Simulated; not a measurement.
AgAu under changes of volume

One of the cells (17.408 Å³/atom); the others are scaled copies at fixed shape and fractional positions:

```
Au Ag
1.0
     1.45759    0.84154    4.73064
    -1.45759    0.84154    4.73064
     0.00000   -1.68308    4.73064
Au Ag
1 1
Direct
  0.50000 0.50000 0.50000
  0.00000 0.00000 0.00000
```

The cell comes from a database or a generator and needn't be the stable form of this composition.

* Program: an electronic-structure code
* Functional: HSE06
* Potentials or basis: built-in PAW
* Cutoff: 420 eV (not typed: the program's choice for these potentials)
* k mesh: 6 × 6 × 6
* Occupations: fermi-dirac, width 0.05 eV
* Spin: no spin polarisation

```csv
volume (Å³/atom),energy over the lowest point (meV/atom),pressure (GPa)
16.364,40.49,10.6
16.712,21.29,7.3
17.060,8.68,4.4
17.408,1.71,1.9
17.756,0.00,-0.4
18.104,?,?
18.453,10.33,-4.2
```

Problem. What does the run at 18.104 Å³/atom give?

Solution. Energy over the lowest point 3.05 meV/atom; pressure -2.5 GPa.

Worked out: A Birch-Murnaghan fit of order 3 (a polynomial in V^(-2/3)) to the other rows has its minimum at 17.70 Å³/atom with B0 = V·E''(V) = 112 GPa and B' = 4.2 at fixed shape and positions, which overstates the stiffness. It gives 3.03 meV/atom at 18.104 Å³/atom, against the run's 3.05, and -dE/dV = -2.4 GPa, against -2.5.

Energies are extrapolated to zero smearing.

Caveats: all runs use coarse meshes; the PAW data sets come from PBE, with cores solved anew for the run's functional, which leaves a small shift of forces and pressure; the thresholds are loose for stress.

Time and hardware: 7 timed runs behind this (HSE06 single point; inputs of 2 atoms) took 17 to 29 s of wall time each (median 20 s), on one NVIDIA H100 GPU, with 2 threads of AMD EPYC 7R13 (Zen 3). The hosts were shared, and the program was a development build.
